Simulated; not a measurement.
**Structures of TiS$_{2}$: which is lowest?**

Plane-wave DFT with scalar-relativistic PAW potentials, cutoff 420 eV, Γ-centred meshes chosen by cell and gap, Gaussian smearing with energies taken to zero width. Every cell was relaxed (cell and atoms) in a run of its own, within the symmetry of its start. Functional: PBE+D3(BJ).

Relaxed structures (starts from databases or built by putting these elements on another compound's sites):
A. R-3m, 6 atoms in the computed cell, a = 3.359 Å, c = 33.957 Å; sites (symmetry × multiplicity) Ti 3m × 6, S 3m × 6 + 3m × 6; start: database
B. P-3m1, 9 atoms in the computed cell, a = 3.359 Å, c = 5.515 Å; sites (symmetry × multiplicity) Ti -3m. × 1, S 3m. × 2; start: database

Problem. Rank them by energy. Could pressure change the order?

Solution.
| structure | group | E − E(lowest) (meV/atom) | V (Å³/atom) | gap on mesh (eV) |
| --- | --- | --- | --- | --- |
| B | P-3m1 | 0.0 | 17.96 | 0.00 |
| A | R-3m | 9.5 | 18.44 | 0.00 |

B is lowest, 9 meV/atom under A. The lowest is also the densest of these, so pressure wouldn't bring one of the others in at first order. Other structures may lie lower than all of these, and vibrations aren't counted.

Time and hardware: of two timed runs behind this (PBE+D3(BJ) cell relaxation; inputs of 6 to 9 atoms), the shorter took 12 s of wall time and the longer 2.7 min, on 1 to 2 threads of Intel Xeon 6975P-C (Granite Rapids), where recorded. Some hosts were shared, so the times are rough. The program was a development build.
